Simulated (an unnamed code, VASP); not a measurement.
## One calculation of CaF2, two programs

```xyz
3
Lattice="0.0000 2.7313 2.7313 2.7313 0.0000 2.7313 2.7313 2.7313 0.0000" Properties=species:S:1:pos:R:3 pbc="T T T"
Ca    0.0000    0.0000    0.0000
F     1.2656    1.3656    1.3656
F     3.9969    4.0969    4.0969
```

Change from the starting cell: all F atoms moved -0.100 Å, as atom 2 along Cartesian [1 0 0].

Alike in both runs: task single point; functional r2SCAN; k mesh 8 × 8 × 8; occupations gaussian, width 0.05 eV; no spin polarisation.

```csv
,VASP,unnamed code
version,VASP 6.6.1,unnamed code
potentials or method,"VASP PAW PBE potentials, release 64 (Ca_sv, F)","scalar-relativistic, plane waves, PAW"
plane-wave cutoff (eV),520,500
valence electrons in the cell,24,24
```

|  | VASP | unnamed code | unnamed code less VASP |
| --- | --- | --- | --- |
| gap on the k mesh at the Fermi level (eV) | 7.92 | 7.94 | +0.011 |
| least direct gap on the mesh (eV) | 8.20 | 8.21 | +0.011 |
| pressure (GPa) | -0.1 | -0.7 | -0.59 |
| largest component of the traceless stress (GPa) | 0.18 | 0.15 | -0.033 |
| rms of the force components (eV/Å) | 0.210 | 0.189 | -0.0214 |

Atom by atom the forces differ by 0.021 eV/Å (rms over components).

Caveats: the PAW data sets were made with another functional, which shifts forces and pressure a little (VASP). A k mesh can miss the band edges.
